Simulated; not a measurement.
The system is CrClO.

```
Cr Cl O
1.0
     3.19008    0.00000    0.00000
     0.00000    3.86656    0.00000
     0.00000    0.00000    7.95246
Cr Cl O
2 2 2
Direct
  0.50000 0.50000 0.89396
  0.00000 0.00000 0.10604
  0.50000 0.00000 0.31858
  0.00000 0.50000 0.68142
  0.00000 0.50000 0.05218
  0.50000 0.00000 0.94782
```

The cell is a database's computed one.

Base run:

| Property | Result |
| --- | --- |
| Program | unnamed code |
| Functional | PBEsol |
| Potentials or basis | built-in PAW |
| Cutoff | 420 eV |
| Density cutoff | 1680 eV |
| k mesh | 8 × 7 × 4 |
| Occupations | fermi-dirac, width 0.05 eV |
| Spin | collinear spin, ferromagnetic start |
| Starting moments | [3.0, 3.0, 0.0, 0.0, 0.0, 0.0] μB |
| Hubbard terms | Cr d U = 6 eV |

Its results: band gap on the k mesh 1.91 eV, indirect (least direct gap 2.10 eV); pressure 2.1 GPa; net moment 6.00 μB per cell; site moments Cr +2.56; Cl -0.07; O -0.11 μB; largest force 0.183 eV/Å.

Q: The run is repeated on the same cell with these changes: hubbard terms from Cr d U = 6 eV to Cr d U = 8 eV. What comes out?

A: Band gap on the k mesh 2.04 eV, indirect (least direct gap 2.23 eV); pressure 3.9 GPa; net moment 6.00 μB per cell; site moments Cr +2.61; Cl -0.09; O -0.15 μB; largest force 0.354 eV/Å.

Caveats: the magnetic or orbital state may not be the lowest; this functional lacks dispersion, which binds the layers, so the pressure and a relaxed spacing across them are unreliable; only a ferromagnetic start was run, and an antiferromagnetic order may lie lower in energy; the PAW data sets come from PBE, with cores solved anew for the run's functional, which leaves a small shift of forces and pressure.

A k mesh can miss the band edges.

Not every run made on this cell is shown here.

Of two timed runs behind this (PBEsol+U band structure; inputs of 6 atoms), the shorter needed 98 s of wall time and the longer 3.5 min, on 2 threads of Intel Xeon Platinum 8259CL (Skylake/Cascade Lake). Launch command: `dft run input.yaml --threads 2 --pin off --max-ram 5632MiB --backend cpu --events-out ev --progress --plain --runs-dir out`. The hosts were shared, so the times are rough. The program was a development build.
